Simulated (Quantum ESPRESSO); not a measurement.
# LaCu2 under changes of volume

One of the cells (20.813 Å³/atom); the others are scaled copies at fixed shape and fractional positions:

```xyz
3
Lattice="4.3450 0.0000 0.0000 -2.1725 3.7629 0.0000 0.0000 0.0000 3.8190" Properties=species:S:1:pos:R:3 pbc="T T T"
La    0.0000    0.0000    0.0000
Cu    2.1725    1.2543    1.9095
Cu    0.0000    2.5086    1.9095
```

* Program: Quantum ESPRESSO 7.5
* Functional: PBE
* Potentials or basis: SSSP 1.3 efficiency PBE
* Cutoff: 748 eV
* Density cutoff: 5987 eV
* k mesh: 7 × 7 × 7
* Occupations: fermi-dirac, width 0.05 eV
* Spin: no spin polarisation

```tsv
volume (Å³/atom)	energy over the lowest point (meV/atom)	pressure (GPa)
19.564	23.90	5.5
19.981	11.53	3.6
20.397	3.71	2.0
20.813	0.00	0.5
21.229	0.01	-0.9
21.646	?	?
22.062	9.79	-3.2
```

What does the run at 21.646 Å³/atom give?

Energy over the lowest point 3.37 meV/atom; pressure -2.1 GPa.

Worked out: A Birch-Murnaghan fit of order 3 (a polynomial in V^(-2/3)) to the other rows has its minimum at 21.02 Å³/atom with B0 = V·E''(V) = 69 GPa and B' = 4.0 at fixed shape and positions, which overstates the stiffness. It gives 3.38 meV/atom at 21.646 Å³/atom, against the run's 3.37, and -dE/dV = -1.9 GPa, against -2.1.

Energies are extrapolated to zero smearing.

Time and hardware: 7 timed runs behind this (PBE single point; inputs of 3 atoms) took 1.9 to 2.4 min of wall time each (median 2.1 min), on one thread of Arm Neoverse V1. Launch command: `OMP_NUM_THREADS=1 pw.x -in pw.in > pw.out`. The hosts were shared with other jobs, which can slow a run.
